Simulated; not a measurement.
# What settings do to one calculation: Be started on a H site next to a H vacancy in rocksalt LiH, 63 atoms, charge 0

unnamed code (PAW, plane waves), atoms fixed. The base input:

```yaml
crystal:
  lattice:
    - [7.959938, 0.000000, 0.000000]
    - [0.000000, 7.959938, 0.000000]
    - [0.000000, 0.000000, 7.959938]
  atoms:
    - { symbol: H, position: [0.247642, 0.000472, 0.997954] }
    - { symbol: H, position: [0.250725, 0.995745, 0.504812] }
    - { symbol: H, position: [0.247705, 0.502680, 0.996349] }
    - { symbol: H, position: [0.752898, 0.994457, 0.000138] }
    - { symbol: H, position: [0.743783, 0.006969, 0.499579] }
    - { symbol: H, position: [0.750319, 0.505271, 0.999038] }
    - { symbol: H, position: [0.754183, 0.502840, 0.494427] }
    - { symbol: H, position: [0.008502, 0.253257, 0.004985] }
    - { symbol: H, position: [0.996887, 0.759490, 0.994084] }
    - { symbol: H, position: [0.000408, 0.744634, 0.506872] }
    - { symbol: H, position: [0.496820, 0.253982, 0.002112] }
    - { symbol: H, position: [0.511872, 0.256090, 0.505687] }
    - { symbol: H, position: [0.505564, 0.750314, 0.006444] }
    - { symbol: H, position: [0.487997, 0.746784, 0.498337] }
    - { symbol: H, position: [0.997755, 0.003288, 0.249355] }
    - { symbol: H, position: [0.005131, 0.998311, 0.755421] }
    - { symbol: H, position: [0.003000, 0.502627, 0.254923] }
    - { symbol: H, position: [0.998707, 0.498797, 0.735363] }
    - { symbol: H, position: [0.496375, 0.003394, 0.250755] }
    - { symbol: H, position: [0.490651, 0.998476, 0.746536] }
    - { symbol: H, position: [0.496919, 0.491914, 0.241462] }
    - { symbol: H, position: [0.493354, 0.510460, 0.748444] }
    - { symbol: H, position: [0.257639, 0.249226, 0.247284] }
    - { symbol: H, position: [0.251280, 0.248804, 0.751934] }
    - { symbol: H, position: [0.246114, 0.743731, 0.241996] }
    - { symbol: H, position: [0.252678, 0.756772, 0.740917] }
    - { symbol: H, position: [0.750085, 0.253902, 0.247820] }
    - { symbol: H, position: [0.750476, 0.252656, 0.744371] }
    - { symbol: H, position: [0.752743, 0.762433, 0.252462] }
    - { symbol: H, position: [0.749108, 0.747229, 0.756016] }
    - { symbol: Be, position: [0.245065, 0.497435, 0.500432], spin: 0.182 }
    - { symbol: Li, position: [0.003744, 0.997612, 0.001276] }
    - { symbol: Li, position: [0.999233, 0.998865, 0.505587], spin: 0.182 }
    - { symbol: Li, position: [0.002957, 0.491062, 0.001934] }
    - { symbol: Li, position: [0.996052, 0.501876, 0.507054], spin: 0.182 }
    - { symbol: Li, position: [0.501978, 0.999215, 0.005970] }
    - { symbol: Li, position: [0.504085, 0.000151, 0.495660] }
    - { symbol: Li, position: [0.507340, 0.502097, 0.997440] }
    - { symbol: Li, position: [0.501226, 0.497984, 0.501952], spin: 0.182 }
    - { symbol: Li, position: [0.249573, 0.242192, 0.006565] }
    - { symbol: Li, position: [0.251029, 0.257423, 0.498150], spin: 0.182 }
    - { symbol: Li, position: [0.257702, 0.755184, 0.998177] }
    - { symbol: Li, position: [0.247676, 0.750755, 0.496060], spin: 0.182 }
    - { symbol: Li, position: [0.751400, 0.253139, 0.001050] }
    - { symbol: Li, position: [0.752942, 0.262182, 0.493542], spin: 0.182 }
    - { symbol: Li, position: [0.741719, 0.748178, 0.000837] }
    - { symbol: Li, position: [0.746057, 0.749535, 0.496281] }
    - { symbol: Li, position: [0.242861, 0.995383, 0.242400] }
    - { symbol: Li, position: [0.245031, 0.000153, 0.753973] }
    - { symbol: Li, position: [0.247151, 0.504794, 0.253303], spin: 0.182 }
    - { symbol: Li, position: [0.252698, 0.494238, 0.755842], spin: 0.182 }
    - { symbol: Li, position: [0.750484, 0.001047, 0.251287] }
    - { symbol: Li, position: [0.751154, 0.000108, 0.753045] }
    - { symbol: Li, position: [0.751144, 0.509263, 0.259692] }
    - { symbol: Li, position: [0.747512, 0.500241, 0.746305] }
    - { symbol: Li, position: [0.994912, 0.261480, 0.257941], spin: 0.182 }
    - { symbol: Li, position: [0.997548, 0.258423, 0.734755], spin: 0.182 }
    - { symbol: Li, position: [0.995319, 0.751269, 0.253265] }
    - { symbol: Li, position: [0.995325, 0.735924, 0.747770] }
    - { symbol: Li, position: [0.503197, 0.259942, 0.253919] }
    - { symbol: Li, position: [0.507237, 0.257709, 0.744589] }
    - { symbol: Li, position: [0.498115, 0.755359, 0.246263] }
    - { symbol: Li, position: [0.502024, 0.752567, 0.744660] }
  symmetry: { detect: false }
kpoints:
  mp_grid: { grid: [1, 1, 1], shift: [0.25, 0.25, 0.25] }
hamiltonian:
  xc: pbesol
magnetization:
  spin_polarized: true
scf:
  occupations: { method: fermi_dirac, width: 0.01 }
output:
  forces: true
  eigenvalues: true
  stress: true
  populations: true
  eigenstates: { kpoints: [[0.25, 0.25, 0.25]], e_range: [-6.0, 6.0], localisation: true }
```

Command:

```sh
dft run in.yaml --threads 8 --pin off --max-ram 13300MiB --runs-dir r --events-out ev --progress --plain
```

It converged in 16 iterations and 5.3 s of wall time on a shared host; largest force component 2.64 eV/Å, pressure 2.00 GPa. The cutoff was the default, 420 eV. The base isn't a converged reference: it has few k points, and its atoms are unrelaxed. Each run below changes the keys shown and caps the iterations.

| run | changed | ending | iterations | free energy less the base (meV per atom) | rms change of forces (eV/Å) | change of pressure (GPa) | wall time (s, shared host) |
| --- | --- | --- | --- | --- | --- | --- | --- |
| 1 | initial_magnetization 2, xc lda, max_iter 100 | converged | 16 | other zero | 0.025 | -2.07 | 2.7 CPU |
| 2 | max_iter 2, k points the single k point (½, ½, ½) | not converged | – | – | – | – | – |
| 3 | mixing algorithm broyden, max_iter 80 | converged | 17 | 0.0 | 0.000 | 0.00 | 3.7 CPU |
| 4 | width 2.0 eV, max_iter 70, total_charge -1 | converged | 12 | other zero | 0.202 | 8.46 | 5.4 CPU |
| 5 | ecutwfc 550 eV, dispersion rvv10, max_iter 90 | refused | – | – | – | – | – |
| 6 | n_extra_bands 1, max_iter 80, total_charge 6 | refused | – | – | – | – | – |
| 7 | dr2_threshold 0.01, max_iter 60 | converged | 15 | 0.0 | 0.000 | 0.00 | 3.9 CPU |
| 8 | xc revpbe, initial_magnetization 2, max_iter 70 | converged | 23 | other zero | 0.024 | 2.44 | 4.3 CPU |

«Other zero»: another functional, charge or dispersion term moves the zero of energy, so the difference says nothing of accuracy.

Question: Which changes leave the result alone, and which of the same physical model moves the forces most?

Answer: The forces move by under 0.002 eV/Å in runs 3, 7. Among the runs with the same functional, charge and dispersion term, none moves them by over 0.01 eV/Å.

Question: Why did some runs give no result?

Answer: - run 2: did not converge after 2 iterations: dr2 = 4.99e0 (threshold 1.00e-7), under the density mixer `msr1`, which `scf.mixing.algorithm: auto` chose by the deck's other keys (type `scf.mixing.algorithm: msr1` to keep it);
- run 5: inconsistent input (hamiltonian.dispersion, hamiltonian.xc): `dispersion: rvv10` has no transferable b for PBE exchange — Sabatini et al. (2013) fitted b=6.3 to rPW86, and the PBE refits of Peng & Perdew (2017) are task-dependent (b=6.6 S22 / b=10.0 layered). …
- run 6: inconsistent input (scf.n_extra_bands): n_bands = 62 cannot host the net starting moment |Σ_I m_I| = 2.0020 μB: with N_el = 122 the majority spin channel must hold (N_el + |M|)/2 = 62.0010 electrons at no more than one per band — at least 63 bands (62 bands …

Hardware used for the timed runs behind this: 8 threads of Intel Xeon 6975P-C. The machines were shared with other jobs. The program was a development build.
